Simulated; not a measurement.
## Compressing ZrO₂: a fit and a missing row

ZrO₂, Pca2_1, a = 5.324 Å, b = 5.098 Å, c = 5.128 Å. This isn't the usual stable structure of the compound. The program: PBE, PAW, 420 eV, Γ-centred 4×6×6 mesh on 12 atoms, Gaussian smearing 0.02 eV; no spin polarisation. Shape and atoms are relaxed at each volume; pressure is positive in compression.

| V (Å³/atom) | P (GPa) |
| --- | --- |
| 10.554 | ? |
| 10.902 | 13.16 |
| 11.250 | 6.11 |
| 11.598 | 0.01 |
| 11.946 | -4.49 |

Task: Take V0 = 11.598 Å³/atom, count pressures from its P0 = 0.01 GPa, fit the third-order Birch–Murnaghan form to the other rows, and predict the missing pressure.

Result: With the Eulerian strain f = ½[(V0/V)^(2/3) − 1] and y = (P − P0)/[3f(1 + 2f)^(5/2)], the form is the line y = B0 + 1.5 B0 (B0′ − 4) f. Rows (f, y): 0.02106, 187.7; 0.01026, 188.4; -0.00976, 161.5. Means f = 0.007187, y = 179.20; Σ(Δf)² = 0.0004891, ΣΔfΔy = 0.4462; the slope is their ratio. y = 172.6 + 912.2 f GPa, so B0 = 172.6 GPa and B0′ = 4 + 2 × (912.2)/(3 × 172.6) = 7.52. At V = 10.554, f = 0.03245, y = 202.20 and P = 23.05 GPa. The run gave 20.63 GPa, so the fit is 2.42 GPa too high, 9.6 % of the span of the series, against an rms of 0.21 GPa on the fitted rows. The row lies outside the fitted range. The records show no cause, and too few rows are left to test a further term.

3 further runs of this set didn't finish or converge.

Cost: 5 runs of about 27 core-minutes in all, on Intel Xeon Platinum 8259CL (Skylake/Cascade Lake) (shared hosts).